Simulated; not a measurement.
NaGa4: competing structures

Computed with DFT PBE, scalar-relativistic, plane waves, PAW. Settings: cutoff 420 eV, Γ-centred meshes spaced at most about 0.3 Å⁻¹, and about 0.25 Å⁻¹ or finer for metals (2π included), Gaussian smearing. No spin polarisation.

Energies over the elements count from the elements' standard structures at the same level, with no fitted energy shifts.

All energies are static (0 K, no zero-point motion). Only the structures computed here compete, so a lower one can exist. For metals, differences of a few meV/atom aren't resolved.

Invented guesses and database cells were relaxed alike, and ends that match in structure were merged. ΔE counts from the first row. Coordination counts all near atoms (those within 1.25 times the shortest distance at each site; a plus sign parts nearer from farther groups; a slash parts the counts of unlike sites). The ends were matched against large subsets of the Crystallography Open Database and the Materials Project, so a missing match doesn't prove that a structure is unreported.

```
#                            reached from  type and space group  atoms  Å³/atom       coordination  ΔE (meV/atom)  gap on mesh (eV)  in databases
1              a cell as deposited in COD      I4/mmm (No. 139)      5     20.7    Na 16, Ga 5/4+4              0              0.00           COD
2                             random cell      P4/mmm (No. 123)      5     20.3   Na 12, Ga 1+8/12            109              0.00      no match
3                             random cell      P6/mmm (No. 191)      5     23.2        Na 12, Ga 4            113              0.00      no match
4                             random cell      P4/mmm (No. 123)      5     22.2    Na 2+16, Ga 3+2            150              0.00      no match
5                             random cell    P6_3/mmc (No. 194)     10     22.0  Na 12+6, Ga 4+4/8            154              0.00      no match
6  SiF4 type (I-43m), changed on relaxing       Im-3m (No. 229)      5     24.8       Na 8, Ga 2+6            573              0.00      no match
```

The lowest: Space group I4/mmm (No. 139), tetragonal, a = 4.273 Å, c = 11.336 Å. Na has 8 Ga at 3.27 Å and 8 Ga at 3.55 Å; around Ga on a site of symmetry 4mm lie 5 Ga at 2.51–2.66 Å and 4 Na at 3.27 Å; around Ga on a site of symmetry -4m2 lie 4 Ga at 2.66 Å, 4 Ga at 3.02 Å and 4 Na at 3.55 Å. Its energy over the elements is −0.15 eV/atom. It is a structure that the Crystallography Open Database (COD) lists.

```cif
data_structure
_symmetry_space_group_name_H-M 'I4/mmm'
_symmetry_Int_Tables_number 139
_cell_length_a 4.2731
_cell_length_b 4.2731
_cell_length_c 11.3360
_cell_angle_alpha 90.000
_cell_angle_beta 90.000
_cell_angle_gamma 90.000
_cell_volume 206.99
loop_
_atom_site_label
_atom_site_type_symbol
_atom_site_symmetry_multiplicity
_atom_site_Wyckoff_symbol
_atom_site_fract_x
_atom_site_fract_y
_atom_site_fract_z
_atom_site_occupancy
Na1 Na 2 a 0.00000 0.00000 0.00000 1
Ga1 Ga 4 e 0.00000 0.00000 0.38929 1
Ga2 Ga 4 d 0.00000 0.50000 0.25000 1
```

The second: Space group P4/mmm (No. 123), tetragonal, a = 3.025 Å, c = 11.109 Å. Na has 4 Na at 3.02 Å and 8 Ga at 3.21 Å; Ga on its first site has 4 Ga at 2.85 Å, 4 Ga at 3.02 Å and 4 Na at 3.21 Å; around Ga on its second site lie 1 Ga at 2.57 Å, 4 Ga at 2.85 Å and 4 Ga at 3.02 Å. Counting all near atoms, the first has Na 16, Ga 5/4+4 and the second has Na 12, Ga 1+8/12. Cells relaxed within their symmetry can be saddle points.

```
CELL_PARAMETERS angstrom
3.02496 0.00000 0.00000
0.00000 3.02496 0.00000
0.00000 0.00000 11.10928
ATOMIC_POSITIONS crystal
Na 0.00000 0.00000 0.00000
Ga 0.50000 0.50000 0.78489
Ga 0.50000 0.50000 0.21511
Ga 0.00000 0.00000 0.38443
Ga 0.00000 0.00000 0.61557
```

Some types were kept out of the candidates beforehand, so the set may lack a known form.
